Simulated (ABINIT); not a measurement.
# SnS (Fm-3m) in ABINIT: convergence with k mesh

Aim: find how far k mesh must go before the results for SnS settle, at PBEsol. This setting moves, with any that are tied to it; all else stays.

All numbers are computed with ABINIT 10.8.3 (patched build); they aren't measurements. Logs are shortened: lines on timing, memory, paths and dates and some standing lists are left out, and cuts for length are marked. The log counts tension as positive stress, the text compression.

## Step 1: Starting point

It takes space group Fm-3m (No. 225, cubic). Conventional cell: a = 5.800 Å, b = 5.800 Å, c = 5.800 Å, α = 90.00°, β = 90.00°, γ = 90.00°. Sn (site symmetry m-3m) has 6 S at 2.90 Å as nearest neighbours. S (site symmetry m-3m) has 6 Sn at 2.90 Å as nearest neighbours.

Measurements of this composition are mostly on another form, of space group No. 62.

## Step 2: With k mesh 2 × 2 × 2

run.abi reads:

```
pp_dirpath "./"
pseudos "Sn.GGA_PBE-JTH_sp.xml, S.GGA_PBE-JTH.xml"

acell 7.7501813124 7.7501813124 7.7501813124
rprim
     0.0000000000     0.7071067812     0.7071067812
     0.7071067812     0.0000000000     0.7071067812
     0.7071067812     0.7071067812     0.0000000000
ntypat 2
znucl 50 16
natom 2
typat 1 2
xcart
     2.9000000000     2.9000000000     2.9000000000
     0.0000000000     0.0000000000     0.0000000000 Angstrom

ecut 22.0
pawecutdg 44.0
pawxcdev 0

kptopt 1
ngkpt 2 2 2
nshiftk 1
shiftk 0.0 0.0 0.0

ixc -116133

nband 9
occopt 7
tsmear 0.1 eV

nstep 100
tolvrs 1.0e-9

iomode 3
prtwf 0
prtden 0
prteig 0
prtebands 0
```

Potentials or basis: JTH PAW PBE v2.0 sp.

Command:

```bash
$ abinit run.abi > log 2>&1
```

It took 6.8 s on 1 thread of Arm Neoverse V2, shared host; peak memory 0.11 GiB.

It converged, with:

| Item | Value |
| --- | --- |
| Free energy | -378.6184 eV |
| Pressure | -5.5 GPa |
| Band gap on the k mesh | 0.70 eV, direct |
| Valence electrons inside the program's atomic spheres | Sn 2.13; S 3.53 |

## Step 3: With k mesh 4 × 4 × 4

run.abi: that of step 2 with these lines changed.

```diff
@@ -21,3 +21,3 @@
 kptopt 1
-ngkpt 2 2 2
+ngkpt 4 4 4
 nshiftk 1
```

Potentials or basis: JTH PAW PBE v2.0 sp.

Command:

```bash
$ abinit run.abi > log 2>&1
```

Wall time 8.6 s (1 thread of Arm Neoverse V2, shared host); peak memory 0.11 GiB.

Results (log left out):

```yaml
Free_energy: -379.6874 eV
Pressure: -3.5 GPa
Band_gap_on_the_k_mesh: 0.69 eV, direct
Valence_electrons_inside_the_program's_atomic_spheres: Sn 2.23; S 3.52
```

## Step 4: With k mesh 5 × 5 × 5

run.abi: that of step 3 with these lines changed.

```diff
@@ -21,3 +21,3 @@
 kptopt 1
-ngkpt 4 4 4
+ngkpt 5 5 5
 nshiftk 1
```

Command:

```bash
$ abinit run.abi > log 2>&1
```

Run time: 8.8 s. Hardware: 1 thread of Arm Neoverse V2, shared host; peak memory 0.11 GiB.

Results (log left out):

| Item | Value |
| --- | --- |
| Free energy | -379.6687 eV |
| Pressure | -2.2 GPa |
| Valence electrons inside the program's atomic spheres | Sn 2.23; S 3.53 |

## Step 5: With k mesh 6 × 6 × 6

run.abi: that of step 4 with these lines changed.

```diff
@@ -21,3 +21,3 @@
 kptopt 1
-ngkpt 5 5 5
+ngkpt 6 6 6
 nshiftk 1
```

Command:

```bash
$ abinit run.abi > log 2>&1
```

It took 10 s on 1 thread of Arm Neoverse V2, shared host; peak memory 0.11 GiB.

It converged, with:

| Property | Result |
| --- | --- |
| Free energy | -379.6532 eV |
| Pressure | -2.3 GPa |
| Band gap on the k mesh | 0.71 eV, direct |
| Valence electrons inside the program's atomic spheres | Sn 2.24; S 3.53 |

## Step 6: With k mesh 7 × 7 × 7

run.abi: that of step 5 with these lines changed.

```diff
@@ -21,3 +21,3 @@
 kptopt 1
-ngkpt 6 6 6
+ngkpt 7 7 7
 nshiftk 1
```

Potentials or basis: JTH PAW PBE v2.0 sp.

Command:

```bash
$ abinit run.abi > log 2>&1
```

Run time: 12 s. Hardware: 1 thread of Arm Neoverse V2, shared host; peak memory 0.12 GiB.

Results (log left out):

| Item | Value |
| --- | --- |
| Free energy | -379.6383 eV |
| Pressure | -1.9 GPa |
| Valence electrons inside the program's atomic spheres | Sn 2.24; S 3.53 |

## Step 7: With k mesh 8 × 8 × 8

run.abi: that of step 6 with these lines changed.

```diff
@@ -21,3 +21,3 @@
 kptopt 1
-ngkpt 7 7 7
+ngkpt 8 8 8
 nshiftk 1
```

Command:

```bash
$ abinit run.abi > log 2>&1
```

Run time: 17 s. Hardware: 1 thread of Arm Neoverse V2, shared host; peak memory 0.12 GiB.

It converged, with:

```
Free energy                                           : -379.6366 eV
Pressure                                              : -2.0 GPa
Band gap on the k mesh                                : 0.66 eV, indirect (least direct gap 0.71 eV)
Valence electrons inside the program's atomic spheres : Sn 2.24; S 3.53
```

## Step 8: With k mesh 10 × 10 × 10

run.abi: that of step 7 with these lines changed.

```diff
@@ -21,3 +21,3 @@
 kptopt 1
-ngkpt 8 8 8
+ngkpt 10 10 10
 nshiftk 1
```

Command:

```bash
$ abinit run.abi > log 2>&1
```

It took 21 s on 1 thread of Arm Neoverse V2, shared host; peak memory 0.14 GiB.

It converged, with:

```yaml
Free_energy: -379.6308 eV
Pressure: -1.8 GPa
Band_gap_on_the_k_mesh: 0.49 eV, indirect (least direct gap 0.56 eV)
Valence_electrons_inside_the_program's_atomic_spheres: Sn 2.24; S 3.54
```

## Step 9: With k mesh 12 × 12 × 12

run.abi: that of step 8 with these lines changed.

```diff
@@ -21,3 +21,3 @@
 kptopt 1
-ngkpt 10 10 10
+ngkpt 12 12 12
 nshiftk 1
```

Potentials or basis: JTH PAW PBE v2.0 sp.

Command:

```bash
$ abinit run.abi > log 2>&1
```

run.abo:

```text
.Version 10.8.3 of ABINIT
 Symmetries : space group Fm -3 m (#225); Bravais cF (face-center cubic)
================================================================================
 Values of the parameters that define the memory need of the present run
     intxc =       0    ionmov =       0      iscf =      17    lmnmax =      13
     lnmax =       5     mgfft =      36  mpssoang =       3    mqgrid =    3001
     natom =       2  nloc_mem =       2    nspden =       1   nspinor =       1
    nsppol =       1      nsym =      48    n1xccc =       1    ntypat =       2
    occopt =       7   xclevel =       2
       mpw =        1640          nfft =       46656          nkpt =          72
 PAW method is used; the additional fine FFT grid is defined by:
   mgfftf=        48    nfftf =    110592
================================================================================
================================================================================

--------------------------------------------------------------------------------
------------- Echo of variables that govern the present computation ------------
--------------------------------------------------------------------------------
 -outvars: echo values of preprocessed input variables --------
            acell      7.7501813124E+00  7.7501813124E+00  7.7501813124E+00 Bohr
              amu      1.18710000E+02  3.20660000E+01
             ecut      2.20000000E+01 Hartree
                       outvar_i_n : Printing only first  50 k-points.
              ixc     -116133
                       outvar_i_n : Printing only first  50 k-points.
         kptrlatt       12    0    0      0   12    0      0    0   12
          kptrlen      9.30021758E+01
            natom           2
            nband           9
            ngfft          36      36      36
          ngfftdg          48      48      48
             nkpt          72
            nstep         100
             nsym          48
           ntypat           2
                       prtocc : prtvol=0, do not print more k-points.
           occopt           7
        pawecutdg      4.40000000E+01 Hartree
         pawxcdev           0
           prtden           0
        prtebands           0
           prteig           0
            prtwf           0
            rprim      0.0000000000E+00  7.0710678120E-01  7.0710678120E-01
                       7.0710678120E-01  0.0000000000E+00  7.0710678120E-01
                       7.0710678120E-01  7.0710678120E-01  0.0000000000E+00
          spgroup         225
           tolvrs      1.00000000E-09
           tsmear      3.67493222E-03 Hartree
            typat      1  2
           useylm           1
                       outvars : Printing only first  50 k-points.
           xangst      2.9000000000E+00  2.9000000000E+00  2.9000000000E+00
                       1.9076909373E-09  1.9076909373E-09  1.9076909373E-09
            xcart      5.4802057651E+00  5.4802057651E+00  5.4802057651E+00
                       3.6050134044E-09  3.6050134044E-09  3.6050134044E-09
             xred      5.0000000033E-01  5.0000000033E-01  5.0000000033E-01
                       3.2891223078E-10  3.2891223078E-10  3.2891223078E-10
            znucl       50.00000   16.00000

================================================================================

 chkinp: Checking input parameters for consistency.

================================================================================
== DATASET  1 ==================================================================

--- !DatasetInfo
iteration_state: {dtset: 1, }
dimensions: {natom: 2, nkpt: 72, mband: 9, nsppol: 1, nspinor: 1, nspden: 1, mpw: 1640, }
cutoff_energies: {ecut:  22.0, pawecutdg:  44.0, }
electrons: {nelect:   1.00000000E+01, charge:   0.00000000E+00, occopt:   7.00000000E+00, tsmear:   3.67493222E-03, }
meta: {optdriver: 0, ionmov: 0, optcell: 0, iscf: 17, paral_kgb: 0, }
...

 Real(R)+Recip(G) space primitive vectors, cartesian coordinates (Bohr,Bohr^-1):
[... 77 lines left out ...]
- [  6.12772800E-05,   0.00000000E+00,   0.00000000E+00, ]
- [  0.00000000E+00,   6.12772800E-05,   0.00000000E+00, ]
- [  0.00000000E+00,   0.00000000E+00,   6.12772800E-05, ]
pressure_GPa:  -1.8028E+00
xred      :
- [  5.0000E-01,   5.0000E-01,   5.0000E-01, Sn]
- [  3.2891E-10,   3.2891E-10,   3.2891E-10,  S]
cartesian_forces: # hartree/bohr
- [ -0.00000000E+00,  -0.00000000E+00,  -0.00000000E+00, ]
- [ -0.00000000E+00,  -0.00000000E+00,  -0.00000000E+00, ]
force_length_stats: {min:   0.00000000E+00, max:   0.00000000E+00, mean:   0.00000000E+00, }
...

 Integrated electronic density in atomic spheres:
 ------------------------------------------------
 Atom  Sphere_radius  Integrated_density
    1        2.70162          2.23724636
    2        1.90380          3.53556691

================================================================================

 ----iterations are completed or convergence reached----

 Mean square residual over all n,k,spin=   15.809E-08; max=  41.916E-06
 reduced coordinates (array xred) for    2 atoms
       0.500000000329      0.500000000329      0.500000000329
       0.000000000329      0.000000000329      0.000000000329
 rms dE/dt=  0.0000E+00; max dE/dt=  0.0000E+00; dE/dt below (all hartree)
    1       0.000000000000      0.000000000000      0.000000000000
    2       0.000000000000      0.000000000000      0.000000000000

 cartesian coordinates (angstrom) at end:
    1      2.90000000000000     2.90000000000000     2.90000000000000
    2      0.00000000190769     0.00000000190769     0.00000000190769

 cartesian forces (hartree/bohr) at end:
    1     -0.00000000000000    -0.00000000000000    -0.00000000000000
    2     -0.00000000000000    -0.00000000000000    -0.00000000000000
 frms,max,avg= 0.0000000E+00 0.0000000E+00   0.000E+00  0.000E+00  0.000E+00 h/b

 cartesian forces (eV/Angstrom) at end:
    1     -0.00000000000000    -0.00000000000000    -0.00000000000000
    2     -0.00000000000000    -0.00000000000000    -0.00000000000000
 frms,max,avg= 0.0000000E+00 0.0000000E+00   0.000E+00  0.000E+00  0.000E+00 e/A
 length scales=  7.750181312400  7.750181312400  7.750181312400 bohr
              =  4.101219328106  4.101219328106  4.101219328106 angstroms
 Fermi (or HOMO) energy (hartree) =   0.13656   Average Vxc (hartree)=  -0.36505
 Eigenvalues (hartree) for nkpt=  72  k points:
 kpt#   1, nband=  9, wtk=  0.00058, kpt=  0.0000  0.0000  0.0000 (reduced coord)
  -0.38332   -0.04684    0.03746    0.03746    0.03746    0.30755    0.30755    0.30755
   0.34643
      occupation numbers for kpt#   1
   2.00000    2.00000    2.00000    2.00000    2.00000    0.00000    0.00000    0.00000
   0.00000
 prteigrs : prtvol=0 or 1, do not print more k-points.

--- !EnergyTerms
iteration_state     : {dtset: 1, }
comment             : Components of total free energy in Hartree
kinetic             :  5.54116884748205E+00
hartree             :  1.59531394382556E+00
xc                  : -7.96209341214338E+00
Ewald energy        : -1.32622760429692E+01
psp_core            :  9.50095465718078E-01
local_psp           : -6.10918812930030E+00
PAW spherical_terms :  5.29588463651474E+00
internal            : -1.39510946908724E+01
'-kT*entropy'       : -3.16642346445270E-06
total_energy        : -1.39510978572959E+01
total_energy_eV     : -3.79628712350357E+02
...

--- !EnergyTermsDC
iteration_state     : {dtset: 1, }
comment             : '"Double-counting" decomposition of free energy'
band_energy         : -8.13393022764416E-01
Ewald energy        : -1.32622760429692E+01
psp_core            :  9.50095465718078E-01
xc_dc               : -3.82555496271021E+00
PAW spherical_terms :  3.00003016457956E+00
internal            : -1.39510983981462E+01
'-kT*entropy'       : -3.16642346445270E-06
total_energy_dc     : -1.39511015645696E+01
total_energy_dc_eV  : -3.79628813230414E+02
...

--- !EnergyTermsWithPAWCore
iteration_state     : {dtset: 1, }
comment             : 'Components of total free energy, including PAW core contributions'
Total energy        : -6.57321666205980E+03
Total energy DC     : -6.57321666576707E+03
Total energy (eV)   : -1.78866337469827E+05
Total energy DC (eV): -1.78866337570707E+05
...

 Cartesian components of stress tensor (hartree/bohr^3)
  sigma(1 1)=  6.12772800E-05  sigma(3 2)=  0.00000000E+00
  sigma(2 2)=  6.12772800E-05  sigma(3 1)=  0.00000000E+00
  sigma(3 3)=  6.12772800E-05  sigma(2 1)=  0.00000000E+00

-Cartesian components of stress tensor (GPa)         [Pressure= -1.8028E+00 GPa]
- sigma(1 1)=  1.80283982E+00  sigma(3 2)=  0.00000000E+00
- sigma(2 2)=  1.80283982E+00  sigma(3 1)=  0.00000000E+00
- sigma(3 3)=  1.80283982E+00  sigma(2 1)=  0.00000000E+00

== END DATASET(S) ==============================================================
================================================================================

 -outvars: echo values of variables after computation  --------
            acell      7.7501813124E+00  7.7501813124E+00  7.7501813124E+00 Bohr
           etotal     -1.3951101565E+01
            fcart     -0.0000000000E+00 -0.0000000000E+00 -0.0000000000E+00
                      -0.0000000000E+00 -0.0000000000E+00 -0.0000000000E+00
            rprim      0.0000000000E+00  7.0710678120E-01  7.0710678120E-01
                       7.0710678120E-01  0.0000000000E+00  7.0710678120E-01
                       7.0710678120E-01  7.0710678120E-01  0.0000000000E+00
           strten      6.1277280047E-05  6.1277280047E-05  6.1277280047E-05
                       0.0000000000E+00  0.0000000000E+00  0.0000000000E+00
           xangst      2.9000000000E+00  2.9000000000E+00  2.9000000000E+00
                       1.9076909373E-09  1.9076909373E-09  1.9076909373E-09
             xred      5.0000000033E-01  5.0000000033E-01  5.0000000033E-01
                       3.2891223078E-10  3.2891223078E-10  3.2891223078E-10
 Calculation completed.
```

Wall time 28 s (1 thread of Arm Neoverse V2, shared host); peak memory 0.15 GiB.

Results:

```yaml
Free_energy: -379.6288 eV
Pressure: -1.8 GPa
Band_gap_on_the_k_mesh: 0.34 eV, direct
Valence_electrons_inside_the_program's_atomic_spheres: Sn 2.24; S 3.54
```

## Step 10: Summary

```csv
k mesh,"energy less the tightest run, at zero smearing (meV/atom)",pressure (GPa),SCF cycles,CPU time (s),peak memory (GiB)
2 × 2 × 2,505.19,-5.46,10,6.7,0.11
4 × 4 × 4,-29.29,-3.54,10,8.6,0.11
5 × 5 × 5,-19.97,-2.24,9,8.8,0.11
6 × 6 × 6,-12.21,-2.34,9,10,0.11
7 × 7 × 7,-4.77,-1.92,9,12,0.12
8 × 8 × 8,-3.91,-1.97,11,17,0.12
10 × 10 × 10,-0.99,-1.84,9,21,0.14
12 × 12 × 12,0.00,-1.80,9,28,0.15
```

Against the tightest run, the energy stays within 1 meV/atom from 10 × 10 × 10 on; the pressure stays within 0.1 GPa from 10 × 10 × 10 on. Meshes of other sizes hit other points, so gaps and Fermi surfaces needn't settle smoothly. The tightest run that finished is the yardstick and may itself not be fully converged.

Caveats: the PAW data sets were made with another functional, which shifts forces and pressure a little; spin-orbit coupling is left out, which moves the levels of the heavy elements; this set keeps more shells in the core, which shifts pressures and gaps.
